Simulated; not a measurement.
## NbC: relaxed-ion elastic tensor

The calculation used DFT PBE, scalar-relativistic, plane waves, PAW. Cutoff 420 eV, 18×18×10 k-points (Γ-centred), Fermi-Dirac smearing of 0.15 eV. No spin polarisation.

Relaxed structure:
```
CELL_PARAMETERS angstrom
3.11997 0.00000 0.00000
-1.55999 2.70198 0.00000
0.00000 0.00000 5.34448
ATOMIC_POSITIONS crystal
Nb 0.66667 0.33333 0.75000
Nb 0.33333 0.66667 0.25000
C 0.00000 0.00000 0.00000
C 0.00000 0.00000 0.50000
```

It was relaxed at this level from a Materials Project cell. In a metal, frequencies and elastic constants depend on the k mesh and the smearing, soft modes and shear constants most.

Task: Give the relaxed-ion elastic constants (GPa, Voigt order xx yy zz yz xz xy, on the Cartesian axes of the cell above).

Result:
```
524.5 166.9 183.2   0.0   0.0   0.0
166.9 524.5 183.2   0.0   0.0   0.0
183.2 183.2 531.6   0.0   0.0   0.0
  0.0   0.0   0.0  87.1   0.0   0.0
  0.0   0.0   0.0   0.0  87.1   0.0
  0.0   0.0   0.0   0.0   0.0 178.8
```

Task: Is the crystal stable against homogeneous strain?

Result: Yes: the least eigenvalue of the tensor is 87.1 GPa.

Task: And the moduli of a polycrystal (Hill averages)?

Result: B = 294 GPa, G = 133 GPa, E = 346 GPa, ν = 0.30.

The PBE elastic-constant run behind this (4 atoms in its input) took 9.6 min of wall time on one thread of Intel Xeon at 2.7 GHz, with a peak memory of 1 GiB. Command: `dft run input.yaml --threads 1 --pin off --max-ram 2560MiB --backend cpu --events-out ev --progress --plain --runs-dir out`. The host was shared with other jobs. The program was a development build.
